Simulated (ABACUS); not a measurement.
## SiC (Moissanite 3C): single point with PBE

**The experiment to reproduce.**

“Insight into the structural, elastic and electronic properties of a new orthorhombic 6O-SiC polytype”, 2020, pmc:7200658 quotes, for a bulk crystal of SiC: band gap 2.4 eV (indirect).

SiC (Moissanite 3C):

```
Si C
1.0
     0.00000    2.17900    2.17900
     2.17900    0.00000    2.17900
     2.17900    2.17900    0.00000
Si C
1 1
Direct
  0.00000 0.00000 0.00000
  0.75000 0.75000 0.75000
```

| Property | Result |
| --- | --- |
| Program | ABACUS 3.10.1 |
| Task | single point |
| Functional | PBE |
| Potentials or basis | PseudoDojo NC SR 0.4.1 PBE standard |
| Cutoff | 1361 eV |
| Density cutoff | 5442 eV |
| Basis | TZDP LCAO (the cutoffs set its grid) |
| k mesh | 10 × 10 × 10 |
| Occupations | fermi-dirac, width 0.05 eV |
| Spin | no spin polarisation |
| Orbital files | Si Si_confined-atom_7au_3s3p2d1f.orb, C C_confined-atom_6au_3s3p2d1f.orb |
| Radial cutoff of the potentials (pseudo_rcut) | 10 bohr |
| SCF threshold on the density | 1e-07 |
| Max SCF steps | 100 |
| Eigensolver | genelpa |
| Mixing | broyden |
| Mixing share | 0.7 |
| Symmetry key | 1 |
| Bands | 8 |

| Item | Value |
| --- | --- |
| Pressure | 3.5 GPa |
| Band gap on the k mesh | 1.38 eV, indirect (least direct gap 4.57 eV) |
| Mulliken charges | Si +0.34; C -0.34 e |

Levels at points of the mesh, in eV from the valence-band top:
| k point | band 2 | band 3 | band 4 | band 5 | band 6 | band 7 |
| --- | --- | --- | --- | --- | --- | --- |
| (0.00, 0.00, 0.00) | 0.00 | 0.00 | 0.00 | 6.28 | 7.32 | 7.32 |
| (0.50, 0.50, 0.50) | -8.54 | -1.05 | -1.05 | 5.44 | 7.24 | 7.24 |
| (0.50, 0.50, 0.00) | -7.80 | -3.19 | -3.19 | 1.38 | 4.34 | 14.04 |

Wall time 9.2 s on 4 MPI ranks on AMD EPYC 7B13 (Zen 3), on a shared host, peak memory 0.52 GiB a rank.

Against the measured gap of SiC, 2.4 eV (indirect; quoted in “Insight into the structural, elastic and electronic properties of a new orthorhombic 6O-SiC polytype”, 2020, pmc:7200658), the calculated 1.38 eV is off by -1.02 eV. The value is that of PBE in an atomic basis (PseudoDojo NC SR 0.4.1 PBE standard, TZDP LCAO (the cutoffs set its grid)), whose error adds to the functional's, on a finite k mesh, which can miss the band edges, without temperature or zero-point motion. Semilocal functionals fall short of measured gaps as a rule.

Caveat: the atomic orbitals were generated for these runs and aren't a published set; Mulliken charges move with the basis; the basis of atomic orbitals isn't converged, which shifts pressures, moduli and gaps.
